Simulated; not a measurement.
PbBrF (P4/nmm) from a database of computed structures, relaxed with r2SCAN+rVV10. Space group P4/nmm (No. 129), tetragonal; a = 4.170 Å, c = 7.556 Å in the conventional setting, 21.90 Å³ an atom. Around Pb lie 4 F at 2.54 Å and 4 Br at 3.18 Å; around Br lie 4 Pb at 3.18 Å and 4 F at 3.37 Å; around F lie 4 Pb at 2.54 Å and 4 Br at 3.37 Å.

```cif
data_structure
_symmetry_space_group_name_H-M 'P4/nmm:1'
_symmetry_Int_Tables_number 129
_cell_length_a 4.1703
_cell_length_b 4.1703
_cell_length_c 7.5561
_cell_angle_alpha 90.000
_cell_angle_beta 90.000
_cell_angle_gamma 90.000
_cell_volume 131.41
loop_
_atom_site_label
_atom_site_type_symbol
_atom_site_symmetry_multiplicity
_atom_site_Wyckoff_symbol
_atom_site_fract_x
_atom_site_fract_y
_atom_site_fract_z
_atom_site_occupancy
Pb1 Pb 2 c 0.00000 0.50000 0.80824 1
Br1 Br 2 c 0.50000 0.00000 0.65039 1
F1 F 2 a 0.50000 0.50000 0.00000 1
```

5 runs of the program on this cell differ in the functional (and in the settings that go with it). Levels are in eV from each run's valence top; v1 is the last filled band, c1 the first empty one.

Run A, mean stress +1.2 GPa (compression positive):
```
point     v5     v3     v1    c1    c2    c3
    Γ  -1.60  -1.01  -0.37  4.02  5.05  6.47
    X  -1.30  -0.94  -0.31  4.45  4.45  5.41
    M  -3.02  -1.41  -0.81  4.79  4.79  5.80
    Z  -1.79  -0.82   0.00  2.97  4.70  6.66
```

Run B, mean stress -3.0 GPa (compression positive):
```
point     v5     v3     v1    c1    c2    c3
    Γ  -1.54  -0.99  -0.39  3.35  4.38  5.75
    X  -1.27  -0.88  -0.36  3.76  3.76  4.74
    M  -2.85  -1.36  -0.77  4.11  4.11  5.12
    Z  -1.76  -0.77   0.00  2.32  3.92  5.93
```

Run C, mean stress +3.1 GPa (compression positive):
```
point     v5     v3     v1    c1    c2    c3
    Γ  -1.54  -0.98  -0.37  3.56  4.58  5.95
    X  -1.25  -0.89  -0.32  3.95  3.95  4.92
    M  -2.79  -1.35  -0.76  4.31  4.31  5.31
    Z  -1.74  -0.78   0.00  2.54  4.18  6.13
```

Run D, mean stress +0.9 GPa (compression positive):
```
point     v5     v3     v1    c1    c2    c3
    Γ  -1.68  -1.05  -0.38  4.64  5.70  7.15
    X  -1.39  -0.99  -0.31  5.05  5.05  6.05
    M  -3.26  -1.51  -0.88  5.42  5.42  6.47
    Z  -1.86  -0.87   0.00  3.56  5.33  7.35
```

Run E, mean stress +2.0 GPa (compression positive):
```
point     v5     v3     v1    c1    c2    c3
    Γ  -1.71  -1.08  -0.39  4.85  5.91  7.35
    X  -1.43  -1.00  -0.31  5.21  5.21  6.24
    M  -3.34  -1.55  -0.90  5.61  5.61  6.69
    Z  -1.90  -0.88   0.00  3.77  5.50  7.55
```

Q: Match the runs to LDA, PBE, r2SCAN, r2SCANh, DDH-PBE0.

A: A is r2SCAN, B is LDA, C is PBE, D is r2SCANh, E is DDH-PBE0. In order of the gap: LDA 2.32, PBE 2.54, r2SCAN 2.97, r2SCANh 3.56, DDH-PBE0 3.77 eV.

No spin polarisation and no zero-point or thermal motion.

Spin-orbit coupling is left out; in compounds of Pb, Bi, Tl or Hg it can lower a gap by up to about 1 eV, split its edges or invert the bands.

The program warns that its thresholds are loose for a hybrid's stress.

The meshes of the hybrids are coarse, so their gaps aren't converged to the digits shown.

Run times: 8 timed runs behind this (inputs of 6 atoms) took 3.7 to 53 s of wall time each (median 29 s), on 2 threads of AMD EPYC 7R13 (Zen 3), plus one NVIDIA H100 GPU for 2 of the runs. Among them: LDA single point, 3.7 s on 2 threads; PBE band structure, 5.5 s on 2 threads; r2SCAN single point, 7.5 s on 2 threads; r2SCANh single point, 42 s on one NVIDIA H100 GPU, with 2 threads; r2SCAN+rVV10 relaxation, 52 s on 2 threads. Launch command of the longest: `dft run input.yaml --threads 2 --pin off --max-ram 18432MiB --backend cpu --events-out ev --progress --plain --runs-dir out`. Each time covers all that its run computed. The hosts were shared, and the program was a development build.
